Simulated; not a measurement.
# CsI (Fm-3m): the size of the finite step

```xyz
2
Lattice="0.0000 3.7301 3.7301 3.7301 0.0000 3.7301 3.7301 3.7301 0.0000" Properties=species:S:1:pos:R:3 pbc="T T T"
Cs    0.0000    0.0000    0.0000
I     3.7301    3.7301    3.7301
```

Conventional cell: a = 7.460 Å, b = 7.460 Å, c = 7.460 Å, α = 90.00°, β = 90.00°, γ = 90.00°. Cs (atom 1) has 6 I at 3.73 Å as nearest neighbours. I (atom 2) is surrounded by 6 Cs at 3.73 Å.

Computed, not measured; unless marked otherwise by LDA, PAW on the program's default frozen-core files (fitted under PBE), scalar-relativistic. k mesh 6×6×6, strains of ±0.005, fixed occupations, cutoff 420 eV. The cell was relaxed by PAW under this functional, which moved its volume by -13 % from the database entry's. The structure is one entry of a database and needn't be the stable phase.

Question: Elastic constants come from stresses at strains of ±0.005 (and twice that, four-point stencil): C11 = 34.0, C12 = 2.8, C44 = 1.9 GPa. What does an amplitude of 0.0002 give?

Answer: C11 = 34.0, C12 = 2.8, C44 = 1.9 GPa. Nothing moves by 1 %. Steps under 0.001 aren't safe in general, since the basis can change from cell to cell and the noise grows as 1/δ.

Caveats: frozen-core PAW files fitted under PBE, their cores solved anew for the functional of the run.

Cost: of two timed runs behind this (LDA elastic-constant; inputs of 2 atoms), the shorter took 41 s of wall time and the longer 50 s, on one thread of Arm Neoverse N1. Launch command: `dft run input.yaml --threads 1 --pin off --max-ram 2560MiB --backend cpu --events-out ev --progress --plain --runs-dir out`. The hosts were shared with other jobs. The program was a development build.
